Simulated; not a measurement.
# InGaAs2: how the plane-wave cutoff moves the results

The calculation used DFT PBE, scalar-relativistic, plane waves, PAW.

```yaml
crystal:
  lattice:
    - [2.10206, 1.25946, 6.99060]
    - [-2.16458, 1.27795, 7.00648]
    - [-0.01525, -2.36214, 6.96753]
  atoms:
    - { symbol: In, position: [0.62434, 0.61782, 0.63166] }
    - { symbol: Ga, position: [0.13148, 0.12069, 0.11311] }
    - { symbol: As, position: [0.99095, 0.02490, 0.99502] }
    - { symbol: As, position: [0.49374, 0.49336, 0.50479] }
```

- Γ-centred k-mesh: 8×8×8
- occupation rule: Gaussian smearing, 0.1 eV
- spin treatment: unpolarised
- valence charge of the PAW sets: In 13, Ga 13, As 15

The atoms are held and the plane-wave cutoff is swept. Energies are extrapolated to zero smearing and count from the reference run, 600 eV. The cell was strained and its atoms displaced at random, so that forces don't vanish. Pressure is positive in compression and holds a correction for the finite cutoff (Pulay stress).

Times are rough; the reference took 3.1 min on 1 thread of Arm Neoverse V1, on a shared host, peak memory 1.3 GiB.

(1) One run gave ΔE = 6453 meV/atom and P = -0.30 GPa. Which plane-wave cutoff did it use, of 200, 250, 300, 350, 420?

Results:

(1) 200 eV. All runs:

| cutoff (eV) | ΔE (meV/atom) | P (GPa) | largest change of a force component (eV/Å) | gap on mesh (eV) | plane waves at Γ | wall time (s) |
| --- | --- | --- | --- | --- | --- | --- |
| 200 | 6453 | -0.30 | 0.243 | 0.072 | 679 | 40 |
| 250 | 894 | -0.87 | 0.027 | 0.064 | 995 | 48 |
| 300 | 81.0 | -0.31 | 0.015 | 0.065 | 1261 | 70 |
| 350 | 5.35 | -0.41 | 0.002 | 0.065 | 1629 | 86 |
| 420 | 1.20 | -0.44 | 0.001 | 0.065 | 2103 | 130 |
| 600 | 0.00 | -0.44 | 0.000 | 0.065 | 3621 | 180 |